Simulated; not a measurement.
# TlSn (P4/mmm), a vibration from a frozen displacement

These are results of DFT PBEsol, scalar-relativistic, plane waves, PAW, not measurements. The runs took a 420 eV cutoff, a Γ-centred 14×14×12 mesh and Gaussian smearing (0.15 eV). Spin–orbit coupling is left out, which matters for the heavy elements here. No spin polarisation. Energies are free energies at this smearing, counted from the undisturbed cell; pressure is positive in compression.

The undisturbed cell (as given, not relaxed at this level; it stands at -1.7 GPa, and it needn't be the usual structure):

```
Tl Sn
1.0
     3.61473    0.00000    0.00000
     0.00000    3.61473    0.00000
     0.00000    0.00000    4.37500
Tl Sn
1 1
Cartesian
  0.0000 0.0000 0.0000
  1.8074 1.8074 2.1875
```

Every Sn atom is moved by x along the Cartesian unit vector (0.577, 0.577, 0.577); the cell and all other atoms stay fixed. The cell's volume is 57.16 Å³; the moved atoms weigh 118.710 u together and the others 204.380 u. Some rows repeat others by symmetry and weren't run.

```
  x (Å)  ΔE (meV/cell) total force on the moved atoms along the move (eV/Å) pressure (GPa)
-0.5000         218.85                                                1.0814          0.5161
-0.4375         158.37                                                0.8608         -0.0661
-0.3750         110.51                                                0.6759         -0.5399
-0.3125          73.29                                                0.5195         -0.9175
-0.2500          45.08                                                0.3869         -1.2111
-0.1875          24.54                                                0.2731         -1.4308
-0.1250          10.63                                                0.1738         -1.5841
-0.0625           2.61                                                0.0842         -1.6755
 0.0000           0.00                                                0.0000         -1.7061
 0.0625           2.61                                               -0.0842         -1.6755
 0.1250          10.63                                               -0.1738         -1.5841
 0.1875          24.54                                               -0.2731         -1.4308
 0.2500          45.08                                               -0.3869         -1.2111
 0.3125          73.29                                               -0.5195         -0.9175
 0.3750         110.51                                               -0.6759         -0.5399
 0.4375         158.37                                               -0.8608         -0.0661
 0.5000         218.85                                               -1.0814          0.5161
```

**Question.** What frequency belongs to this motion?

**Answer.** The force constant is k = −dF/dx = 1.347 eV/Å², from the parabola through x = -0.0625, 0 and 0.0625. In every cell the moved atoms swing against the rest, so the mass is μ = m₁m₂/(m₁ + m₂) = 75.093 u, and ν̃ = 521.5 cm⁻¹ × √(|k|/μ) = 70 cm⁻¹, at this cell's pressure of -1.7 GPa. The pattern needn't be a normal mode: ν̃² is then a weighted mean of the squared nonzero frequencies at the zone centre of this cell, so it lies between the lowest and the highest of them.

**Question.** How far does the harmonic law reach?

**Answer.** At x = -0.500 Å, kx²/2 = 168.36 meV against the computed 218.85 meV (+30.0 %): the well stiffens in this direction at large amplitude.

**Question.** The pressure changes with x². What does that say about the frequency under compression?

**Answer.** With E = k(V)x²/2, k ∝ V^(−2γ) and x scaling with the cell as V^(1/3), P − P0 = −∂E/∂V = (2γ − 2/3) ΔE/V. At x = 0.1250 Å, V(P − P0) = 57.16 × 0.12196 / 160.2 eV = 43.51 meV and ΔE = 10.63 meV, so γ = 1/3 + V(P − P0)/(2ΔE) = 2.38. This is the Grüneisen parameter of the motion under uniform scaling of the cell: shrinking the cell evenly by 1 % in volume raises the frequency by about 2.38 %.

In a metal these slopes depend on the k mesh and the smearing.

Cost: 9 of the runs behind this (PBEsol single point; inputs of 2 atoms) took 13 to 87 s of wall time each (median 58 s), on one thread of Arm Neoverse V1. Launch command: `dft run input.yaml --threads 1 --pin off --max-ram 2560MiB --backend cpu --events-out ev --progress --plain --runs-dir out`. The hosts were shared, and the program was a development build.
